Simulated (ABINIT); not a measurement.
Crystal: CSO.

```
S O C
1.0
     2.60072   -3.62786    0.00000
     2.60072    3.62786    0.00000
    -0.93099    0.00000    4.14162
S O C
1 1 1
Direct
  0.31168 0.31168 0.99850
  0.78374 0.78374 0.43643
  0.58039 0.58039 0.24835
```

The cell comes from a database or a generator and needn't be the stable form of this composition.

Base run:

| Item | Value |
| --- | --- |
| Program | ABINIT 10.8.3 (patched build) |
| Functional | LDA |
| Potentials or basis | PseudoDojo NC SR LDA v0.4.1 standard |
| Cutoff | 952 eV |
| k mesh | 5 × 5 × 5 |
| Occupations | fermi-dirac, width 0.05 eV |
| Spin | no spin polarisation |

Its results: band gap on the k mesh 4.82 eV, indirect (least direct gap 4.91 eV); largest force 1.392 eV/Å.

Question: The run is repeated on the same cell with these changes: functional from LDA to PBEsol; potentials or basis from PseudoDojo NC SR LDA v0.4.1 standard to PseudoDojo NC SR PBEsol v0.4 stringent; cutoff from 952 eV to 1143 eV. What comes out?

Answer: Band gap on the k mesh 4.94 eV, indirect (least direct gap 5.01 eV); largest force 0.985 eV/Å.

Caveats: an odd mesh through Γ misses points on the zone boundary, where band edges often lie; forces of over 1 eV/Å show positions far from the minimum, so gaps and moduli don't describe the material at rest (some runs).

Wall-clock times with 3 atoms in the input: LDA single point, 90 s on one thread of Arm Neoverse V2; PBEsol single point, 2.2 min on one thread of Arm Neoverse V1. Launch command: `abinit run.abi > log 2>&1`. The times give a sense of scale, and aren't a controlled comparison. The hosts were shared with other jobs, which can slow a run.
